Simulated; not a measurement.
TiTeSe:

```
Te Se Ti
1.0
     3.68513    0.00000    0.00000
    -1.84256    3.19141    0.00000
     0.00000    0.00000    6.63475
Te Se Ti
1 1 1
Direct
  0.66667 0.33333 0.25167
  0.33333 0.66667 0.76962
  0.00000 0.00000 0.97872
```

The cell comes from a database or a generator and needn't be the stable form of this composition.

Base run:

```yaml
Program: an electronic-structure code
Functional: PBEsol
Potentials_or_basis: built-in PAW
Cutoff: 420 eV
Density_cutoff: 1680 eV
k_mesh: 8 × 8 × 4
Occupations: fermi-dirac, width 0.05 eV
Spin: no spin polarisation
Hubbard_terms: Ti d U = 1 eV
```

Its results: band gap on the k mesh none (metal or under the smearing width); pressure -2.0 GPa; largest force 0.037 eV/Å.

Question: After a change of settings the same cell gave: band gap on the k mesh 0.40 eV, indirect (least direct gap 0.70 eV); pressure 3.1 GPa; largest force 0.613 eV/Å. Which change was it?
A. hubbard terms from Ti d U = 1 eV to none; hubbard projectors from ortho-atomic (the default) to none
B. functional from PBEsol to LDA; hubbard terms from Ti d U = 1 eV to none; hubbard projectors from ortho-atomic (the default) to none
C. spin from no spin polarisation to spin-orbit coupling, no magnetisation; hubbard terms from Ti d U = 1 eV to none; hubbard projectors from ortho-atomic (the default) to none; potential files from those of the base run to others of the same set
D. hubbard terms from Ti d U = 1 eV to Ti d U = 6 eV

Answer: D.

Caveats: this functional lacks dispersion, which binds the layers, so the pressure and a relaxed spacing across them are unreliable; the PAW data sets come from PBE, with cores solved anew for the run's functional, which leaves a small shift of forces and pressure; U without spin polarisation on a metal has little footing (some runs); spin-orbit coupling is left out, which moves the levels of the heavy elements (some runs).

Not every run made on this cell is shown here.

Run times: 11 timed runs behind this (inputs of 3 atoms) took 8.3 to 65 s of wall time each (median 15 s), on 2 threads of various AMD EPYC and Arm Neoverse processors. Of these: PBEsol+U band structure (7 runs), 15 to 20 s each; LDA band structure, 18 s; PBEsol band structure with spin-orbit coupling, 65 s. Launch command: `dft run input.yaml --threads 2 --pin off --max-ram 5632MiB --backend cpu --events-out ev --progress --plain --runs-dir out`. This isn't a like-for-like benchmark. The hosts were shared, so the times are rough. The program was a development build.
